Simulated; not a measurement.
# CdAg under strains and displacements

Level of theory: DFT PBEsol, scalar-relativistic, plane waves, PAW.

Plane waves to 420 eV, a k mesh through Γ of 8×14×14 on the computed 2-atom cell and Gaussian smearing (0.10 eV); no spin polarisation.

Reference cell:

```yaml
crystal:
  lattice:
    - [4.75954, 0.00000, 0.00000]
    - [0.00000, 1.47540, 2.70022]
    - [0.00000, -1.47540, 2.70022]
  atoms:
    - { symbol: Cd, position: [0.50000, 0.66056, 0.66056] }
    - { symbol: Ag, position: [0.00000, 0.33944, 0.33944] }
```

Each variant moves atoms of this cell by the vectors given, if any (Å), and then applies a symmetric strain (tensor components, Cartesian axes). The reference cell isn't relaxed at this level. Energies are per atom at zero smearing, counted from the lowest variant. Pressure is positive in compression.

1. strain (xx yy zz yz xz xy, %) -2.24 -4.36 -0.62 -2.00 -0.89 0.20; moves: Cd1 (-0.054, 0.034, -0.077); Ag2 (0.054, -0.034, 0.077)
2. strain (xx yy zz yz xz xy, %) 3.08 4.01 3.77 -1.00 -0.50 0.53; moves: Cd1 (-0.180, 0.102, -0.141); Ag2 (0.180, -0.102, 0.141)
3. strain (xx yy zz yz xz xy, %) 2.84 4.79 6.10 0.47 0.40 2.00; moves: Cd1 (-0.119, -0.049, 0.077); Ag2 (0.119, 0.049, -0.077)
4. strain (xx yy zz yz xz xy, %) -1.99 -3.43 -3.56 -0.52 0.34 0.60; moves: Cd1 (-0.047, 0.021, -0.030); Ag2 (0.047, -0.021, 0.030)
5. strain (xx yy zz yz xz xy, %) -2.90 -3.42 -3.88 0.22 -0.45 -0.08; moves: Cd1 (-0.029, -0.008, -0.001); Ag2 (0.029, 0.008, 0.001)
6. strain (xx yy zz yz xz xy, %) -4.46 -4.16 -1.31 -0.80 -0.07 -0.17; moves: Cd1 (0.013, 0.000, 0.027); Ag2 (-0.013, 0.000, -0.027)
7. strain (xx yy zz yz xz xy, %) 5.61 4.13 0.37 -0.64 -0.34 -2.47; moves: Cd1 (-0.126, 0.037, -0.073); Ag2 (0.126, -0.037, 0.073)
8. strain (xx yy zz yz xz xy, %) -4.43 -2.76 -2.24 -2.00 -1.32 -1.07; moves: Cd1 (0.027, -0.043, 0.086); Ag2 (-0.027, 0.043, -0.086)
9. strain (xx yy zz yz xz xy, %) 0.35 1.54 1.50 -0.50 -0.74 -4.00; moves: Cd1 (0.020, -0.012, -0.055); Ag2 (-0.020, 0.012, 0.055)

```csv
result,ΔE (meV/atom),P (GPa),largest force (eV/Å)
A,0.0,7.06,0.41
B,15.0,7.18,0.56
C,7.6,7.24,0.24
D,140.8,-7.63,0.62
E,213.6,-3.43,1.60
F,111.7,-6.51,0.73
G,10.7,-5.11,0.18
H,4.6,5.84,0.64
I,20.5,4.58,0.78
```

Q: Which variant gave which result?

A: A is 5, B is 8, C is 6, D is 3, E is 2, F is 7, G is 9, H is 4, I is 1.

Time and hardware: 9 timed runs behind this (PBEsol single point; inputs of 2 atoms) took 21 to 32 s of wall time each (median 24 s), on one thread (processor not recorded). The program was a development build.
